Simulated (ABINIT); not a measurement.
GeSe:

```xyz
2
Lattice="0.0000 2.8085 2.8085 2.8085 0.0000 2.8085 2.8085 2.8085 0.0000" Properties=species:S:1:pos:R:3 pbc="T T T"
Se    2.8085    2.8085    2.8085
Ge    0.0000    0.0000    0.0000
```

Measurements of this composition are mostly on another form, of space group No. 62.

Base run:

```yaml
Program: ABINIT 10.8.3 (patched build)
Functional: r2SCAN
Potentials_or_basis: JTH PAW PBE v2.0
Cutoff: 707 eV
k_mesh: 8 × 8 × 8
Occupations: fermi-dirac, width 0.05 eV
Spin: no spin polarisation
```

Its results: band gap on the k mesh 0.02 eV, direct; pressure 0.1 GPa.

Question: After a change of settings the same cell gave: band gap on the k mesh 0.04 eV, direct; pressure 6.6 GPa. Which change was it?
A. functional from r2SCAN to PBEsol
B. functional from r2SCAN to AM05
C. functional from r2SCAN to BLYP
D. functional from r2SCAN to LDA

Answer: C.

Caveats: the PAW data sets were made with another functional, which shifts forces and pressure a little.

Timing: 7 timed runs behind this (inputs of 2 atoms) took 81 s to 6.9 min of wall time each (median 87 s), on one thread of Intel Xeon 6975P-C (Granite Rapids). The hosts were shared with other jobs, which can slow a run.
